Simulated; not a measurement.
## What a change of settings does to a run on SiC

The cell is COD entry 1010995, as deposited and not checked against the literature; nothing was relaxed. It is an old determination, and later ones may differ. The listed cell was then made from it by scaling, straining or moving an atom.

First run: DFT, r2SCAN, all-electron LAPW, scalar-relativistic.

Command: `dft run input.yaml --threads 1 --pin off --max-ram 2048MiB --backend cpu --events-out ev --progress --plain --runs-dir out` The run took 39 s on 1 thread of Arm Neoverse V1, on a shared host, peak memory 0.45 GiB.

```yaml
crystal:
  lattice:
    - [0.0, 2.2026085439, 2.2026085439]
    - [2.2026085439, 0.0, 2.2026085439]
    - [2.2026085439, 2.2026085439, 0.0]
  atoms:
    - { symbol: Si, position: [0.0, 0.0, 0.0] }
    - { symbol: C, position: [0.75, 0.75, 0.75] }
kpoints:
  mp_grid: { grid: [16, 16, 16] }
scf:
  occupations: { method: fermi_dirac, width: 0.05 }
hamiltonian:
  xc: r2scan
  pseudopotentials: { kind: all_electron, lapw: { basis_error: 0.00025 } }
output:
  forces: true
  stress: true
  eigenvalues: true
```

Result: converged; pressure -7.06 GPa; gap on the k mesh 1.74 eV; 7 SCF iterations.

The input is then changed:

```diff
@@ -11,6 +11,8 @@
 scf:
   occupations: { method: fermi_dirac, width: 0.05 }
+  lower_state_search: "off"
+  n_extra_bands: 4
 hamiltonian:
-  xc: r2scan
+  xc: pbesol
   pseudopotentials: { kind: all_electron, lapw: { basis_error: 0.00025 } }
 output:
```

(1) What does the second run give?

Answers

(1) It converged; pressure -6.92 GPa; gap on the k mesh 1.27 eV; 7 SCF iterations.
